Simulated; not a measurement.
SnPd3: pressure against volume per atom

Results calculated with an electronic-structure code, not measured. Periodic Kohn-Sham DFT of a crystal at fixed atoms; pressure and stress are positive in compression; the energy is the free energy less that of spherical unpolarised free atoms; site moments are those in the method's own spheres, positive along +z.

Cell of the first row (space group Pm-3m, No. 221):
```
CELL_PARAMETERS angstrom
3.88600 0.00000 0.00000
0.00000 3.88600 0.00000
0.00000 0.00000 3.88600
ATOMIC_POSITIONS crystal
Sn 0.00000 0.00000 0.00000
Pd 0.50000 0.50000 0.00000
Pd 0.00000 0.50000 0.50000
Pd 0.50000 0.00000 0.50000
```

Settings of every row: method frozen-core PAW; functional PBEsol; relativity scalar; k mesh 8x8x8; filling fermi-dirac; smearing width 0.05 eV; wave cutoff 420 eV; paw set soft_2.

Atom start moment: 0 on all atoms.

Limits: PAW files made with PBE.

```
row  volume per atom (Å³)  pressure (GPa)
  1                14.671               ?
  2                14.983           9.357
  3                15.295           4.912
  4                15.451           2.888
  5                15.607           0.989
  6                15.763          -0.796
  7                15.919          -2.472
  8                16.232          -5.519
  9                16.544          -8.199
```

Question: what pressure should row 1 give?

Worked fit of pressure. Take u = (V_r/V)^(2/3) − 1 with V_r = 15.685 Å³ an atom, which is twice the finite (Eulerian) strain; such expansions in the strain, on which the Birch-Murnaghan equation of state is built, carry the rest volume and the bulk modulus. The shown rows have u = 0.031, 0.01693, 0.01007, 0.00333, -0.0033, -0.00982, -0.02259, -0.03492. Least squares give pressure = 0.0821 + 268.965 × u + 945.66 × u² + 961 × u³ GPa; a parabola predicts inner rows, each left out in turn, worse (root mean square 0.009 against 0.0034 GPa). The rows lie off it by 0.000, 0.001, 0.001, 0.001, -0.001, -0.003, 0.003, -0.001. The pressure vanishes at u = -0.0003, or V = 15.69 Å³ an atom, and there the bulk modulus at fixed shape and fractions is B = −V dP/dV = (2/3)(1 + u) dP/du = 179 GPa. The withheld row has u = 0.04556, so the fit gives 0.0821 + 268.965 × (0.04556) + 945.66 × (0.04556)² + 961 × (0.04556)³ = 14.390 GPa.

The calculation gave 14.386 GPa. The fit lies 0.004 GPa (0.018 % of the column's range) above it; its largest miss of a shown row is 0.003 GPa. This row lies beyond the range of the fit.

Cost: 9 timed runs behind this (inputs of 4 atoms) took 6.3 to 31 s of wall time each (median 7.3 s), on one thread of Arm Neoverse V1. Launch command: `dft run input.yaml --threads 1 --pin off --max-ram 4096MiB --backend cpu --events-out ev --progress --plain --runs-dir out`. The hosts were shared, so the times are rough. The program was a development build.
